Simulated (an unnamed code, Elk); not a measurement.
**PbSe: Kohn–Sham core eigenvalues**

```yaml
crystal:
  lattice:
    - [0.00000, 3.06215, 3.06215]
    - [3.06215, 0.00000, 3.06215]
    - [3.06215, 3.06215, 0.00000]
  atoms:
    - { symbol: Pb, position: [0.00000, 0.00000, 0.00000] }
    - { symbol: Se, position: [0.50000, 0.50000, 0.50000] }
```

Atom numbers follow the list: Pb1, Se2.

The cell is COD entry 9008695, as deposited and not checked against the literature; nothing was relaxed.

Method: DFT, PBE, all-electron APW+lo, Dirac cores, scalar-relativistic bands in Elk 11.2.3 with local patches.

The runs use a Γ-centred 8×8×8 k mesh, Fermi–Dirac smearing of 0.0136 eV, R·Kmax = 8 on the mean sphere radius, lmax = 10, no spin polarisation; the unnamed code's LAPW agrees with Elk's plain run of this crystal within 0.15 eV in the gap (where the two part, Elk's levels and gaps are left out).

Levels are Kohn–Sham eigenvalues in eV below the valence-band top. Cores are solved by the Dirac equation on point nuclei, without Breit or QED terms; the bands are scalar-relativistic. These are initial-state values: measured binding energies are usually larger (except deep s levels of the heaviest atoms), while splittings and shifts carry over better.

Pb1 (sphere radius 2.80 bohr, 80.20 e inside): 1s 87977.6, 2s 15718.2, 2p1/2 15092.2, 2p3/2 12902.2, 3s 3769.4, 3p1/2 3487.4, 3p3/2 2998.7, 3d3/2 2536.3, 3d5/2 2432.3, 4s 849.98, 4p1/2 728.00, 4p3/2 608.39, 4d3/2 410.01, 4d5/2 387.69, 4f5/2 130.91, 4f7/2 125.88, 5s 139.37, 5p1/2 97.81, 5p3/2 75.47

Question: List the core levels of Se2.

Answer: 1s 12495.2, 2s 1600.59, 2p1/2 1435.25, 2p3/2 1393.49, 3s 207.53, 3p1/2 151.00, 3p3/2 145.13.

Question: What are the spin–orbit splittings of the core shells of Se2?

Answer: 2p 41.8 eV, 3p 5.9 eV.

Shifts from these values (positive: deeper below the valence-band top) under changes of the run:

```csv
change,Pb1 1s (eV),Pb1 5p3/2 (eV),Se2 1s (eV),Se2 3p3/2 (eV)
volume scaled by 1.05,-0.08,-0.09,-0.21,-0.22
functional revPBE,?,+0.05,+0.81,+0.03
volume scaled by 0.95,+0.11,+0.13,+0.25,+0.26
functional PBEsol,?,-0.11,-9.73,-0.17
volume scaled by 0.94,+0.14,+0.16,+0.30,+0.32
volume scaled by 0.98,+0.04,+0.05,+0.09,+0.10
volume scaled by 1.01,-0.02,-0.02,-0.04,-0.05
volume scaled by 1.04,-0.07,-0.08,-0.17,-0.18
volume scaled by 0.96,+0.09,+0.10,+0.19,+0.21
volume scaled by 0.99,+0.02,+0.02,+0.05,+0.05
volume scaled by 1.02,-0.03,-0.04,-0.09,-0.09
volume scaled by 1.06,-0.09,-0.11,-0.25,-0.26
```

Question: Give the missing entry: row "functional revPBE", column "Pb1 1s (eV)".

Answer: +2.06.

Question: What belongs in the row "functional PBEsol", column "Pb1 1s (eV)"?

Answer: -30.18.

Wall time of the runs with 2 atoms in the input: unnamed code, 51 s. They ran on one thread of Arm Neoverse N1 (where recorded). Some hosts were shared, and the unnamed code was a development build.
